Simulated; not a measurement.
An input for EuN

System: EuN, a measured crystal structure (space group Fm-3m); the cell holds 2 atoms. Source: COD entry 9008631; the sample's temperature and pressure aren't taken into account, and it need not be the stable phase.

Level of theory: DFT, LDA+U, PAW, plane waves, scalar-relativistic.

```yaml
crystal:
  lattice:
    - [0.0, 2.507, 2.507]
    - [2.507, 0.0, 2.507]
    - [2.507, 2.507, 0.0]
  atoms:
    - { symbol: Eu, position: [0.0, 0.0, 0.0], spin: 7.0 }
    - { symbol: "N", position: [0.5, 0.5, 0.5] }
magnetization:
  spin_polarized: true
hamiltonian:
  xc: lda
  pseudopotentials: { kind: paw }
  hubbard: { sites: [{ species: Eu, l: f, u_eff: 3.8 }] }
basis:
  ecutwfc: 420
kpoints:
  mp_grid: { grid: [8, 8, 8] }
scf:
  occupations: { method: gaussian, width: 0.05 }
  lower_state_search: "off"
  n_extra_bands: 0
  max_iter: 70
output:
  forces: true
  stress: true
```

Spin–orbit coupling is left out, so orbital moments of the f shell are missing. A semilocal functional without U tends to delocalise d and f electrons. The cell's symmetry can hold the f shell in a filling that isn't the lowest. With one magnetic atom in the cell its copies can only be parallel; orders in a larger cell may lie lower. Only one magnetic start was run, with no search, so the state need not be the lowest.

The run was started with:
```sh
dft run input.yaml --threads 2 --pin off --max-ram 5120MiB --backend cpu --events-out ev --progress --plain --runs-dir out
```

Machine: 2 threads of Arm Neoverse V1 (shared host).

Does the program run this input?

No, it refuses it: inconsistent input (scf.n_extra_bands): n_bands = 11 cannot host the net starting moment |Σ_I m_I| = 7.0000 μB: with N_el = 22 the majority spin channel must hold (N_el + |M|)/2 = 14.5000 electrons at no more than one per band — at least 15 bands (11 bands cap the reachable moment at 2·n_bands − N_el = 0.0000 μB) [...]

What has to change?

The setting at fault is “0 bands beyond the filled ones”: with Gaussian smearing of 0.05 eV and the automatic number of bands the same cell converges in 17 iterations, spin-polarised, site moments Eu1 6.31, N2 -0.52 μB, total 6.00 μB per cell, no gap on the k-mesh. Changes that cure it: 12 bands beyond the filled ones (17 iterations).
